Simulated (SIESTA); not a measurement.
## ZnS2: single point with PBEsol

The system is ZnS2.

```
Zn S
1.0
     5.94543    0.00000    0.00000
     0.00000    5.94543    0.00000
     0.00000    0.00000    5.94543
Zn S
4 8
Direct
  0.99955 0.99784 0.99615
  0.99707 0.49912 0.49589
  0.49257 0.99762 0.49846
  0.50155 0.49703 0.00142
  0.39566 0.39679 0.40015
  0.59754 0.90011 0.10280
  0.09745 0.60255 0.89954
  0.90039 0.09421 0.59773
  0.60484 0.59971 0.60503
  0.40449 0.10927 0.90083
  0.90695 0.40370 0.09986
  0.10155 0.90679 0.39511
```

The cell comes from a database or a generator and needn't be the stable form of this composition.

The cell isn't the ideal one: atoms moved at random, drawn with an rms of 0.05 Å.

| Quantity | Value |
| --- | --- |
| Program | SIESTA 5.4.2 |
| Task | single point |
| Functional | PBEsol |
| Potentials or basis | PseudoDojo 0.4 standard (PBEsol files) |
| Basis | DZP (energy shift 0.003 Ry; two zetas on semicore shells) |
| Grid cutoff | 800 Ry |
| Energy shift | 0.003 Ry |
| k mesh | 5 × 5 × 5 |
| Occupations | fermi-dirac, width 0.05 eV |
| Spin | no spin polarisation |

```json
{
  "Pressure": "-1.7 GPa",
  "Largest force": "1.366 eV/Å",
  "Band gap on the k mesh": "1.44 eV, indirect (least direct gap 1.72 eV)"
}
```

Forces in eV/Å, atoms in the order of the input:
```
Zn  -0.006  0.113  0.000
Zn   0.079  0.032  0.088
Zn   0.189  0.020  0.100
Zn   0.036  0.166  0.061
S    0.153  0.113  0.051
S    0.406 -0.255  0.182
S    0.858  0.637 -0.756
S   -0.740  0.860  0.654
S   -0.173  0.089 -0.152
S   -0.433 -0.081 -0.358
S   -0.923 -0.783  0.633
S    0.553 -0.917 -0.506
```

Stress tensor (GPa, compression positive):
```
-1.67 -0.25 -0.91
-0.25 -1.71 -0.02
-0.91 -0.02 -1.68
```

Levels at points of the mesh, in eV from the valence-band top:
| k point | band 62 | band 63 | band 64 | band 65 | band 66 | band 67 |
| --- | --- | --- | --- | --- | --- | --- |
| (0.00, 0.00, 0.00) | -0.70 | -0.01 | 0.00 | 1.72 | 2.59 | 2.75 |

It took 110 s on 1 thread of Intel(R) Xeon(R) 6975P-C (Granite Rapids) (shared host), peak memory 0.8 GiB.

Caveat: short orbitals over semicore shells can move pressures by several GPa; the valence orbitals were made in a potential fitted to the semicore shell under them, which widens gaps by tenths of an eV or more; an odd mesh through Γ misses points on the zone boundary, where band edges often lie; the basis of atomic orbitals isn't converged, which shifts pressures, moduli and gaps.
